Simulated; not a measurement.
## ZnSnO$_{3}$: from supercell energies to defect levels (C on the Sn site)

The calculation used DFT PBE, scalar-relativistic, plane waves, PAW. (420 eV cutoff, 2×2×2 k-mesh, shifted by half a step, Gaussian smearing of 0.01 eV, collinear spin in charge +1, -1 alone)

Host crystal, relaxed:

```yaml
crystal:
  lattice:
    - [2.68581, 1.55065, 4.75938]
    - [-2.68581, 1.55065, 4.75938]
    - [0.00000, -3.10131, 4.75938]
  atoms:
    - { symbol: Zn, position: [0.36636, 0.36636, 0.36636] }
    - { symbol: Zn, position: [0.63364, 0.63364, 0.63364] }
    - { symbol: Sn, position: [0.15017, 0.15017, 0.15017] }
    - { symbol: Sn, position: [0.84983, 0.84983, 0.84983] }
    - { symbol: O, position: [0.05055, 0.44547, 0.75978] }
    - { symbol: O, position: [0.75978, 0.05055, 0.44547] }
    - { symbol: O, position: [0.44547, 0.75978, 0.05055] }
    - { symbol: O, position: [0.94945, 0.55453, 0.24022] }
    - { symbol: O, position: [0.55453, 0.24022, 0.94945] }
    - { symbol: O, position: [0.24022, 0.94945, 0.55453] }
```

The C on the Sn site was set at (0.150, 0.150, 0.150) of the host cell, in a supercell of 40 sites (476 Å³), relaxed at fixed cell in each charge q. In charges +1, 0, -1 some atom moved by up to 0.8 Å, so the relaxed defect can differ in kind from the start: near the site, 3 O at 2.07 Å, 3 O at 2.14 Å became 3 O at 1.31 Å (charge +1); 3 O at 1.31 Å (charge 0); 3 O at 1.30 Å (charge -1). The host's Kohn–Sham gap is 1.32 eV and its static dielectric constant 16.6 (mean). For each charge: the supercell's free energy over the neutral one with q electrons exchanged at the valence band top, F(q) − F(0) + qE_v; the image-charge term; and the term that aligns the potential far from the defect with the host's.

```tsv
q	F(q) − F(0) + qE_v (eV)	image charge (eV)	alignment (eV)
+1	0.446	0.163	-0.711
0	0.000	0.000	0.000
-1	2.036	0.163	0.563
```

**Question.** Add the terms and find the levels between neighbouring charges, ε(q/q′) = [A(q′) − A(q)]/(q − q′), with and without the two corrections.

**Answer.** A(q): -0.102 eV for +1, 0.000 eV for 0, 2.762 eV for -1.
```csv
level,corrected (eV over E_v),uncorrected (eV)
(+1/0),0.10,-0.45
(0/-1),2.76,2.04
```

As a check, a point charge in a simple cubic cell of this volume has q²αe²/(2εL) = 0.158 q² eV (e² = 14.40 eV Å, α = 2.837, L = 7.81 Å); the shape of the real cell and the anisotropy of ε can change it somewhat. The term grows as q², so it pushes donor levels down and acceptor levels up. The program doubts the alignment for q = +1, so levels beside it are uncertain by about that term.

**Question.** Which of these charges is lowest with the Fermi level at the valence band top, at mid-gap and at the conduction band bottom?

**Answer.** The line A(q) + qE_F that lies lowest gives the charge: +1 at E_F = 0.00 eV, 0 at E_F = 0.66 eV, 0 at E_F = 1.32 eV. (0/-1) falls outside this Kohn–Sham gap, so the change of charge isn't reached within it; the real gap is usually wider and may hold a localised level, while a level that comes from a carrier in the host's bands only marks the band edge and moves with it. In charge -1 the cell has partly filled levels, from a carrier spread over the host's bands, a defect level that the small cell broadens into a band, or a degenerate defect level that the symmetric start can't split, so the levels beside it are doubtful. In charge -1 the extra carrier may sit in the host's bands, sampled away from their edge; a term of -1.44 eV would put the level beside it at that edge (it also undoes corrections that don't apply to a spread carrier) and isn't included above. Without the alignment that the program doubts, the level (+1/0) would lie at -0.61 eV, outside the gap, so these runs don't decide whether the defect changes charge there. Charges beyond those computed could lie lower near the band edges.

**Question.** The neutral defect forms at 2.50 eV with atoms taken from and returned to the elements. What are the formation energies at those three Fermi levels, and what share of sites would hold the defect at 1200 K with E_F at mid-gap, if the host still stood at that temperature?

**Answer.** E_f = E_f(0) + A(q) + qE_F = 2.40, 2.50, 2.50 eV. In the dilute limit the share is exp(−E_f/k_BT) = exp(−2.501/0.1034) = 3.1×10⁻¹¹, leaving out degeneracy and vibrational entropy. Both elements stand at their elemental potentials, a limit that the host or competing compounds often put out of reach. The small cell and the narrow Kohn–Sham gap leave errors of tenths of an eV or more, which change the share by orders of magnitude.

Time and hardware: 8 of the runs behind this (inputs of 2 to 40 atoms) took 2.5 to 85 s of wall time each (median 25 s), on 1 to 4 threads of Intel Xeon 6975P-C (Granite Rapids) or Intel Xeon Platinum 8488C (Sapphire Rapids), where recorded. For example: PBE single point, 3.1 s on 4 threads; PBE relaxation (3 runs), 71 to 85 s each on 4 threads. Launch command of the longest: `dft run input.yaml --threads 4 --pin off --max-ram 10240MiB --backend cpu --events-out ev --progress --plain --runs-dir out`. The times give a sense of scale, and aren't a controlled comparison. Some machines were shared, so the times are rough. The program was a development build.
